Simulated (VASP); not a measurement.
# TaP (I4_1md) in VASP: settings compared

One crystal, TaP, is run at these levels: PBE, rev-vdW-DF2; tasks: single point, relaxation of cell and atoms.

Everything below comes from runs of VASP 6.6.1. Logs are shortened: lines on timing, memory, paths and dates and some standing lists are left out, and cuts for length are marked.

### 1 The structure

It takes space group I4_1md (No. 109, tetragonal). The conventional cell has a = 3.325 Å, b = 3.325 Å, c = 11.401 Å, α = 90.00°, β = 90.00°, γ = 90.00°. Ta (site symmetry 2mm) has 6 P at 2.53 to 2.54 Å as nearest neighbours. P (site symmetry 2mm) has 6 Ta at 2.53 to 2.54 Å as nearest neighbours.

The cell is a database's computed one.

### 2 Single point, PBE

INCAR

```
SYSTEM = TaP
  ALGO = Normal
  EDIFF = 1E-6
  ENCUT = 520
  GGA = PE
  ISIF = 2
  ISMEAR = 0
  LASPH = .TRUE.
  LCHARG = .TRUE.
  LELF = .TRUE.
  LREAL = .FALSE.
  LVHAR = .TRUE.
  LWAVE = .FALSE.
  NELM = 100
  PREC = Accurate
  SIGMA = 0.013000000000000001
```

KPOINTS

```
k-points
0
G
  11 11 11
  0 0 0
```

POSCAR

```
TaP
1.0
   -1.6624996000      1.6624996000      5.7006965200
    1.6624996000     -1.6624996000      5.7006965200
    1.6624996000      1.6624996000     -5.7006965200
Ta P
2 2
Direct
    0.7495844200      0.7495844200      0.0000000000
    0.4995844200      0.9995844200      0.5000000000
    0.1664175700      0.1664175700      0.0000000000
    0.9164175700      0.4164175700      0.5000000000
```

Potentials or basis: VASP PAW PBE potentials, release 64 (Ta_pv, P).

Started as:

```console
$ cat potpaw_PBE.64/Ta_pv/POTCAR potpaw_PBE.64/P/POTCAR > POTCAR
$ mpirun -np 1 vasp_std > vasp.out
```

OUTCAR:

```text
SYSTEM = TaP
   EDIFF = 1E-6
   ENCUT = 520
   GGA = PE
   ISIF = 2
   ISMEAR = 0
   LASPH = .TRUE.
   LREAL = .FALSE.
   NELM = 100
   PREC = Accurate

 ion  position               nearest neighbor table
   1  0.750  0.750  0.000-   4 2.53   4 2.53   3 2.54   3 2.54   3 2.54   3 2.54   2 3.30   2 3.30
                             2 3.30   2 3.30
   2  0.500  1.000  0.500-   3 2.53   3 2.53   4 2.54   4 2.54   4 2.54   4 2.54   1 3.30   1 3.30
                             1 3.30   1 3.30
   3  0.166  0.166  0.000-   2 2.53   2 2.53   1 2.54   1 2.54   1 2.54   1 2.54
   4  0.916  0.416  0.500-   1 2.53   1 2.53   2 2.54   2 2.54   2 2.54   2 2.54

  LATTYP: Found a body centered tetragonal cell.
 ALAT       =     3.3249992000
 C/A-ratio  =     3.4289912130

  Lattice vectors:

 A1 = (  -1.6624996000,   1.6624996000,   5.7006965200)
 A2 = (   1.6624996000,  -1.6624996000,   5.7006965200)
 A3 = (   1.6624996000,   1.6624996000,  -5.7006965200)

Analysis of symmetry for initial positions (statically):
=====================================================================
 Subroutine PRICEL returns:
 Original cell was already a primitive cell.

 Routine SETGRP: Setting up the symmetry group for a
 body centered tetragonal supercell.

 Subroutine GETGRP returns: Found  8 space group operations
 (whereof  4 operations were pure point group operations)
 out of a pool of 16 trial point group operations.

The static configuration has the point symmetry C_2v.
 The point group associated with its full space group is C_4v.

Analysis of symmetry for dynamics (positions and initial velocities):
=====================================================================
 Subroutine PRICEL returns:
 Original cell was already a primitive cell.

 Routine SETGRP: Setting up the symmetry group for a
 body centered tetragonal supercell.

 Subroutine GETGRP returns: Found  8 space group operations
 (whereof  4 operations were pure point group operations)
 out of a pool of 16 trial point group operations.

The dynamic configuration has the point symmetry C_2v.
 The point group associated with its full space group is C_4v.

 Subroutine INISYM returns: Found  8 space group operations
 (whereof  4 operations are pure point group operations),
 and found     1 'primitive' translations

----------------------------------------------------------------------------------------

                                     Primitive cell

  volume of cell :      63.0247

  direct lattice vectors                    reciprocal lattice vectors
    -1.662499600  1.662499600  5.700696520     0.000000000  0.300751952  0.087708581
     1.662499600 -1.662499600  5.700696520     0.300751952  0.000000000  0.087708581
     1.662499600  1.662499600 -5.700696520     0.300751952  0.300751952  0.000000000

  length of vectors
     6.166502303  6.166502303  6.166502303     0.313280277  0.313280277  0.425327490

  position of ions in fractional coordinates (direct lattice)
     0.749584420  0.749584420  0.000000000
     0.499584420  0.999584420  0.500000000
     0.166417570  0.166417570  0.000000000
     0.916417570  0.416417570  0.500000000

  ion indices of the primitive-cell ions
   primitive index   ion index
                 1           1
                 2           2
                 3           3
                 4           4

----------------------------------------------------------------------------------------

 KPOINTS: k-points

Automatic generation of k-mesh.
 Grid dimensions read from file:
 generate k-points for:   11   11   11

 Generating k-lattice:

  Cartesian coordinates                     Fractional coordinates (reciprocal lattice)
     0.000000000  0.027341087  0.007973507     0.090909091 -0.000000000  0.000000000
     0.027341087  0.000000000  0.007973507    -0.000000000  0.090909091  0.000000000
     0.027341087  0.027341087  0.000000000     0.000000000  0.000000000  0.090909091

  Length of vectors
     0.028480025  0.028480025  0.038666135

  Shift w.r.t. Gamma in fractional coordinates (k-lattice)
     0.000000000  0.000000000  0.000000000

 Subroutine IBZKPT returns following result:
 ===========================================

 Found    126 irreducible k-points:

 Following reciprocal coordinates:
            Coordinates               Weight
  0.000000  0.000000  0.000000      1.000000
  0.090909  0.000000 -0.000000      8.000000
  0.181818  0.000000  0.000000      8.000000
  0.272727  0.000000 -0.000000      8.000000
  0.363636  0.000000  0.000000      8.000000
  0.454545  0.000000  0.000000      8.000000
[... 16 lines left out ...]
 -0.272727  0.181818 -0.000000     16.000000
 -0.181818  0.181818  0.000000      4.000000
 [... further k-points ...]
   k-points           NKPTS =    126   k-points in BZ     NKDIM =    126   number of bands    NBANDS=     20
   number of dos      NEDOS =    301   number of ions     NIONS =      4
   total plane-waves  NPLWV = 110592
   dimension x,y,z NGX =    48 NGY =   48 NGZ =   48
   dimension x,y,z NGXF=    96 NGYF=   96 NGZF=   96
   ions per type =               2   2
   NGX,Y,Z   is equivalent  to a cutoff of  12.94, 12.94, 12.94 a.u.
   NGXF,Y,Z  is equivalent  to a cutoff of  25.88, 25.88, 25.88 a.u.
 SYSTEM =  TaP
   PREC   = accura    normal or accurate (medium, high low for compatibility)
   ISTART =      0    job   : 0-new  1-cont  2-samecut
   ICHARG =      2    charge: 1-file 2-atom 10-const
   ISPIN  =      1    spin polarized calculation?
   LNONCOLLINEAR =      F non collinear calculations
   LSORBIT =      F    spin-orbit coupling
   LASPH  =      T    aspherical Exc in radial PAW
   ENCUT  =  520.0 eV  38.22 Ry    6.18 a.u.  11.47 11.47 11.47*2*pi/ulx,y,z
   NELM   =    100;   NELMIN=  2; NELMDL= -5     # of ELM steps
   EDIFF  = 0.1E-05   stopping-criterion for ELM
   LREAL  =      F    real-space projection
   EDIFFG = 0.1E-04   stopping-criterion for IOM
   NSW    =      0    number of steps for IOM
   IBRION =     -1    ionic relax: 0-MD 1-quasi-New 2-CG
   NFREE  =      0    steps in history (QN), initial steepest desc. (CG)
   ISIF   =      2    stress and relaxation
   ISYM   =      2    0-nonsym 1-usesym 2-fastsym
   POTIM  = 0.5000    time-step for ionic-motion
   TEBEG  =    0.0;   TEEND  =   0.0 temperature during run
[... 20 lines left out ...]
   LRPA    =     F    only Hartree local field effects (RPA)
 non-spin polarized calculation
 Gauss-broadening in eV      SIGMA  =   0.01
  energy-cutoff  :      520.00
  volume of cell :       63.02
 maximum number of plane-waves:      1716
 NGX is ok and might be reduce to    48
   NGX = 23   NGY = 23   NGZ = 23

 number of electron      31.9999999 magnetization

 Free energy of the ion-electron system (eV)
  ---------------------------------------------------
  ext. energy  EPLUGINS =         0.00000000
  ---------------------------------------------------
  free energy    TOTEN  =       -38.18019184 eV

  energy without entropy =      -38.18011102  energy(sigma->0) =      -38.18015143

 E-fermi :   7.8780     XC(G=0): -12.1541

 val. band max:        7.8738176673   @ k =  -0.0909  -0.4545   0.0909
 cond. band min:       7.8822892645   @ k =  -0.1818   0.3636   0.1818
 fundamental gap:      0.0084715972
 Fermi energy:         7.8779967834

 k-point     1 :       0.0000    0.0000    0.0000
  band No.  band energies     occupation
      1     -26.8781      2.00000
      2     -26.7338      2.00000
      3     -26.7338      2.00000
      4     -26.5895      2.00000
      5     -26.5895      2.00000
      6     -26.5506      2.00000
[... 12 lines left out ...]
     19      10.4619      0.00000
     20      11.0672      0.00000

 k-point     2 :       0.0909    0.0000   -0.0000
  band No.  band energies     occupation
      1     -26.8721      2.00000
      2     -26.7521      2.00000
      3     -26.7323      2.00000
      4     -26.6081      2.00000
      5     -26.5876      2.00000
      6     -26.5514      2.00000
[... 12 lines left out ...]
     19      10.4274      0.00000
     20      10.7049      0.00000

 k-point     3 :       0.1818    0.0000    0.0000
  band No.  band energies     occupation
      1     -26.8600      2.00000
      2     -26.7961      2.00000
      3     -26.7284      2.00000
      4     -26.6543      2.00000
      5     -26.5825      2.00000
      6     -26.5575      2.00000
[... 12 lines left out ...]
     19       9.8238      0.00000
     20      10.5057      0.00000

 k-point     4 :       0.2727    0.0000   -0.0000
  band No.  band energies     occupation
      1     -26.8855      2.00000
      2     -26.8120      2.00000
      3     -26.7232      2.00000
      4     -26.7093      2.00000
      5     -26.5758      2.00000
      6     -26.5700      2.00000
[... 12 lines left out ...]
     19       9.5574      0.00000
     20      10.3033      0.00000

 k-point     5 :       0.3636    0.0000    0.0000
  band No.  band energies     occupation
      1     -26.9397      2.00000
      2     -26.8070      2.00000
      3     -26.7425      2.00000
      4     -26.7184      2.00000
      5     -26.5862      2.00000
      6     -26.5697      2.00000
[... 12 lines left out ...]
     19       9.9298      0.00000
     20      10.6068      0.00000

 k-point     6 :       0.4545    0.0000    0.0000
  band No.  band energies     occupation
      1     -26.9738      2.00000
      2     -26.8215      2.00000
      3     -26.7388      2.00000
      4     -26.7155      2.00000
      5     -26.5993      2.00000
      6     -26.5660      2.00000
[... 12 lines left out ...]
     19      10.4558      0.00000
     20      10.7470      0.00000

 k-point     7 :       0.0909    0.0909   -0.0000
  band No.  band energies     occupation
      1     -26.8633      2.00000
      2     -26.7532      2.00000
      3     -26.7483      2.00000
      4     -26.6087      2.00000
      5     -26.6033      2.00000
      6     -26.5549      2.00000
[... 12 lines left out ...]
     19      10.5755      0.00000
     20      10.7953      0.00000
[... 277 lines left out ...]
 k-point    20 :       0.4545    0.1818    0.0000
  band No.  band energies     occupation
      1     -26.9637      2.00000
      2     -26.8140      2.00000
      3     -26.7805      2.00000
      4     -26.7187      2.00000
      5     -26.6319      2.00000
      6     -26.5962      2.00000
[... 12 lines left out ...]
     19      11.0167      0.00000
     20      11.4194      0.00000

 k-point    21 :      -0.4545    0.1818    0.0000
  band No.  band energies     occupation
      1     -26.9633      2.00000
      2     -26.8140      2.00000
      3     -26.7811      2.00000
      4     -26.7287      2.00000
      5     -26.6304      2.00000
      6     -26.5873      2.00000
[... 12 lines left out ...]
     19      10.9692      0.00000
     20      11.1939      0.00000

 k-point    22 :      -0.3636    0.1818    0.0000
  band No.  band energies     occupation
      1     -26.9295      2.00000
      2     -26.8086      2.00000
      3     -26.7737      2.00000
      4     -26.7381      2.00000
      5     -26.6329      2.00000
      6     -26.5723      2.00000
[... 12 lines left out ...]
     19      10.4172      0.00000
     20      11.2224      0.00000

 k-point    23 :      -0.2727    0.1818   -0.0000
  band No.  band energies     occupation
      1     -26.8762      2.00000
      2     -26.8172      2.00000
      3     -26.7752      2.00000
      4     -26.7041      2.00000
      5     -26.6390      2.00000
      6     -26.5590      2.00000
[... 12 lines left out ...]
     19      10.0561      0.00000
     20      11.4099      0.00000

 k-point    24 :      -0.1818    0.1818    0.0000
  band No.  band energies     occupation
      1     -26.8522      2.00000
      2     -26.8011      2.00000
      3     -26.7779      2.00000
      4     -26.6539      2.00000
      5     -26.6407      2.00000
      6     -26.5518      2.00000
[... 12 lines left out ...]
     19      10.1334      0.00000
     20      11.3293      0.00000

 [... further k-points ...]
[... 5 lines left out ...]
  --------------------------------------------------------------------------------------
  -------------------------------------------------------------------------------------
  Total        0.8108445      0.8108445      0.5191120      0.0000000      0.0000000      0.0000000
  in kB       20.6128067     20.6128067     13.1965564      0.0000000      0.0000000      0.0000000
  external PRESSURE =      18.1407233 kB  Pullay stress =       0.0000000 kB

 VOLUME and BASIS-vectors are now :
 -----------------------------------------------------------------------------
  energy-cutoff  :      520.00
  volume of cell :       63.02
      direct lattice vectors                 reciprocal lattice vectors
    -1.662499600  1.662499600  5.700696520     0.000000000  0.300751952  0.087708581
     1.662499600 -1.662499600  5.700696520     0.300751952  0.000000000  0.087708581
     1.662499600  1.662499600 -5.700696520     0.300751952  0.300751952  0.000000000

 POSITION                                       TOTAL-FORCE (eV/Angst)
 -----------------------------------------------------------------------------------
      0.00000      0.00000      8.54631         0.000000     -0.000000     -0.012851
      1.66250      0.00000      5.69596        -0.000000      0.000000     -0.012851
      0.00000      0.00000      1.89739        -0.000000      0.000000      0.012851
      0.00000      1.66250      4.74774         0.000000     -0.000000      0.012851
 -----------------------------------------------------------------------------------
    total drift:                               -0.000000     -0.000000     -0.000070

  FREE ENERGIE OF THE ION-ELECTRON SYSTEM (eV)
  ---------------------------------------------------
  free  energy   TOTEN  =       -38.1801918425 eV

  energy  without entropy=      -38.1801110243  energy(sigma->0) =      -38.18015143
```

Wall time 7 min (1 thread of AMD EPYC 7R13 (Zen 3), shared host); peak memory 0.37 GiB.

What came out:

```
Free energy            : -38.1802 eV
Pressure               : 1.8 GPa
Largest force          : 0.013 eV/Å
Band gap on the k mesh : none (metal or under the smearing width)
```

Forces on the atoms (eV/Å):
```
Ta   0.000  0.000 -0.013
Ta   0.000  0.000 -0.013
P    0.000  0.000  0.013
P    0.000  0.000  0.013
```

Levels at points of the mesh, in eV from the Fermi level:
```tsv
k point	band 13	band 14	band 15	band 16	band 17	band 18	band 19	band 20
(0.00, 0.00, 0.00)	-2.49	-1.98	-1.63	-1.63	1.05	2.00	2.58	3.19
```

### 3 Relaxation of cell and atoms, rev-vdW-DF2

INCAR

```
SYSTEM = TaP
  PREC = Accurate
  ENCUT = 600
  EDIFF = 1E-6
  ISMEAR = -1
  SIGMA = 0.05
  LREAL = .FALSE.
  LASPH = .TRUE.
  NELM = 80
  ALGO = Normal
  ISIF = 3
  LWAVE = .FALSE.
  LCHARG = .FALSE.
  GGA = MK
  LUSE_VDW = .TRUE.
  AGGAC = 0.0
  PARAM1 = 0.1234
  PARAM2 = 0.711357
  ZAB_VDW = -1.8867
  IBRION = 2
  NSW = 40
  EDIFFG = -0.02
```

KPOINTS

```
regular mesh
0
G
  11 11 11
  0 0 0
```

POSCAR is that of step 2.

Potentials or basis: VASP PAW PBE potentials, release 64 (Ta_pv, P).

Started as:

```console
$ cat potpaw_PBE.64/Ta_pv/POTCAR potpaw_PBE.64/P/POTCAR > POTCAR
$ mpirun -np 1 vasp_std > vasp.out
```

Run time: 31 min. Hardware: 1 thread of AMD EPYC 7R13 (Zen 3), shared host; peak memory 1 GiB.

The run converged. Its results:

* Free energy: -31.4626 eV
* Relaxed volume: 15.76 Å³/atom
* Relaxed cell: a = 6.150 Å, b = 6.150 Å, c = 6.150 Å, α = 148.57°, β = 148.57°, γ = 45.04°
* Space group after relaxing (to 0.05 Å): I4_1md (No. 109)
* Energy gained by relaxing: 0.2 meV/atom
* Ionic steps: 5
* Pressure after relaxing: 0.1 GPa
* Largest force after relaxing: 0.015 eV/Å
* Band gap on the k mesh: none (metal or under the smearing width)

Forces in eV/Å, atoms in the order of the input:
```
Ta   0.000  0.000 -0.015
Ta   0.000  0.000 -0.015
P    0.000  0.000  0.015
P    0.000  0.000  0.015
```

Stress tensor (GPa, compression positive):
```
0.03 0.00 0.00
0.00 0.03 0.00
0.00 0.00 0.11
```

Step by step:
```tsv
step	energy change (eV)	largest force (eV/Å)	pressure (GPa)	volume (Å³)
1	0.0000	0.0140	0.23	63.02
2	-0.0004	0.0259	-0.56	63.23
3	-0.0005	0.0220	-0.29	63.16
4	-0.0007	0.0115	0.17	63.01
5	-0.0007	0.0146	0.06	63.05
```

Final structure:
```
CELL_PARAMETERS angstrom
-1.66562 1.66562 5.68154
1.66562 -1.66562 5.68154
1.66562 1.66562 -5.68154
ATOMIC_POSITIONS crystal
Ta 0.74947 0.74947 0.00000
Ta 0.49947 0.99947 0.50000
P 0.16654 0.16654 0.00000
P 0.91654 0.41654 0.50000
```

Levels at points of the mesh, in eV from the Fermi level:
```tsv
k point	band 14	band 15	band 16	band 17	band 18	band 19
(0.00, 0.00, 0.00)	-1.93	-1.62	-1.62	1.03	1.99	2.62
```

Caveat: the PAW data sets were made with another functional, which shifts forces and pressure a little. Spin-orbit coupling is left out, which matters for the levels of Ta.

### 4 Single point, PBE

INCAR

```
SYSTEM = TaP
PREC = Accurate ; ENCUT = 520
EDIFF = 1E-6 ; ISMEAR = 0
SIGMA = 0.012 ; LREAL = .FALSE.
LASPH = .TRUE. ; NELM = 80
ALGO = Normal ; ISIF = 2
LWAVE = .FALSE. ; LCHARG = .FALSE.
GGA = PE ; NBANDS = 24
```

KPOINTS

```
Automatic mesh
0
G
  11 11 11
  0 0 0
```

POSCAR is that of step 3.

Started as:

```console
$ cat potpaw_PBE.64/Ta_pv/POTCAR potpaw_PBE.64/P/POTCAR > POTCAR
$ mpirun -np 1 vasp_std > vasp.out
```

Wall time 3.5 min (1 thread of AMD EPYC 9R45 (Zen 5), shared host); peak memory 0.38 GiB.

It converged, with:

```
Free energy            : -38.1802 eV
Pressure               : 1.8 GPa
Largest force          : 0.013 eV/Å
Band gap on the k mesh : none (metal or under the smearing width)
```

Forces in eV/Å, atoms in the order of the input:
```
Ta   0.000  0.000 -0.013
Ta   0.000  0.000 -0.013
P    0.000  0.000  0.013
P    0.000  0.000  0.013
```

Stress tensor (GPa, compression positive):
```
2.06 0.00 0.00
0.00 2.06 0.00
0.00 0.00 1.32
```

Levels at points of the mesh, in eV from the Fermi level:
```csv
k point,band 12,band 13,band 14,band 15,band 16,band 17,band 18,band 19,band 20,band 21
"(0.00, 0.00, 0.00)",-2.54,-2.49,-1.98,-1.63,-1.63,1.05,2.00,2.58,3.19,3.35
```

### 5 Single point, PBE

INCAR

```
SYSTEM = TaP
ALGO = Normal
EDIFF = 1E-6
ENCUT = 520
GGA = PE
ISIF = 2
ISMEAR = 0
LASPH = .TRUE.
LCHARG = .FALSE.
LREAL = .FALSE.
LWAVE = .FALSE.
NELM = 80
PREC = Accurate
SIGMA = 0.03
```

KPOINTS

```
k-points
0
G
  11 11 11
  0 0 0
```

POSCAR is that of step 4.

Started as:

```console
$ cat potpaw_PBE.64/Ta_pv/POTCAR potpaw_PBE.64/P/POTCAR > POTCAR
$ mpirun -np 1 vasp_std > vasp.out
```

Run time: 5 min. Hardware: 1 thread of Intel Xeon Platinum 8559C (Emerald Rapids), shared host; peak memory 0.4 GiB.

It converged, with:

```
Free energy            : -38.1803 eV
Pressure               : 1.8 GPa
Largest force          : 0.013 eV/Å
Band gap on the k mesh : none (metal or under the smearing width)
```

Forces on the atoms (eV/Å):
```
Ta   0.000  0.000 -0.013
Ta   0.000  0.000 -0.013
P    0.000  0.000  0.013
P    0.000  0.000  0.013
```

Stress tensor (GPa, compression positive):
```
2.06 0.00 0.00
0.00 2.06 0.00
0.00 0.00 1.33
```

Levels at points of the mesh, in eV from the Fermi level:
```tsv
k point	band 13	band 14	band 15	band 16	band 17	band 18	band 19	band 20
(0.00, 0.00, 0.00)	-2.49	-1.98	-1.63	-1.63	1.06	2.00	2.59	3.19
```

### 6 Overview

| task | level | cell | cutoff (eV) | smearing | gap on the mesh (eV) | pressure (GPa) | largest force (eV/Å) |
| --- | --- | --- | --- | --- | --- | --- | --- |
| single point | PBE | as given | 520 | gaussian 0.013 eV | none | 1.8 | 0.01 |
| relaxation of cell and atoms | rev-vdW-DF2 | relaxed | 600 | fermi-dirac 0.05 eV | none | 0.1 | 0.01 |
| single point | PBE | as given | 520 | gaussian 0.012 eV | none | 1.8 | 0.01 |
| single point | PBE | as given | 520 | gaussian 0.03 eV | none | 1.8 | 0.01 |

Alike in all rows: potentials or basis VASP PAW PBE potentials, release 64 (Ta_pv, P); no spin polarisation; k mesh 11 × 11 × 11.

Every run on the cell as given and a fine mesh finds a metal.

Caveats: the PAW data sets were made with another functional, which shifts forces and pressure a little (some runs).

Absolute energies hang on the potentials; compare differences alone.
